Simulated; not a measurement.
LiHF2: what symmetry allows forces and stress to be

```xyz
4
Lattice="1.4660 0.8464 4.6259 -1.4660 0.8464 4.6259 0.0000 -1.6928 4.6259" Properties=species:S:1:pos:R:3 pbc="T T T"
Li    0.0000    0.0000    0.1094
H     0.0000    0.0000    6.8799
F     0.0000    0.0000    5.8290
F     0.0000    0.0000    7.9980
```

Theory: DFT PBE, scalar-relativistic, plane waves, PAW.

Plane waves to 420 eV, a k mesh through Γ of 9×9×9 on the computed 4-atom cell and Gaussian smearing (0.02 eV); no spin polarisation.

This distorted cell has space group R3m, with 6 operations.

Task: Without a calculation: in which directions can each atom feel a force?

Result: A force must be left unchanged by every operation that keeps its atom in place, so it lies in the space that those operations leave fixed. Atoms that the group maps onto each other feel forces of one size.
```csv
atom,site symmetry,operations at the site,equivalent to atom,allowed force (Cartesian)
Li1,3m,6,1,"along (0.00, 0.00, 1.00)"
H2,3m,6,2,"along (0.00, 0.00, 1.00)"
F3,3m,6,3,"along (0.00, 0.00, 1.00)"
F4,3m,6,4,"along (0.00, 0.00, 1.00)"
```

That leaves 4 independent force components of 12, tied by 1 condition that the forces sum to zero, so 3 remain. A relaxation in this cell that keeps the symmetry moves the atoms in these directions alone.

Task: And the stress tensor?

Result: It must be invariant under the point group, which leaves 2 independent components: yz, xz, xy vanish; xx = yy.

Task: Do the computed values obey this?

Result: Yes. Forces (eV/Å):
```
Li1  0.000  0.000 -0.543
H2   0.000  0.000  1.376
F3   0.000  0.000 -3.053
F4   0.000  0.000  2.219
```

Stress (GPa, compression positive, xx yy zz yz xz xy): 2.42 2.42 12.82 0.00 0.00 0.00. The program imposes the same operations on density, forces and stress, so this confirms the analysis and is no independent test of the calculation.

The PBE single point behind this (4 atoms in its input) took 2.2 s on one thread (processor not recorded). The program was a development build.
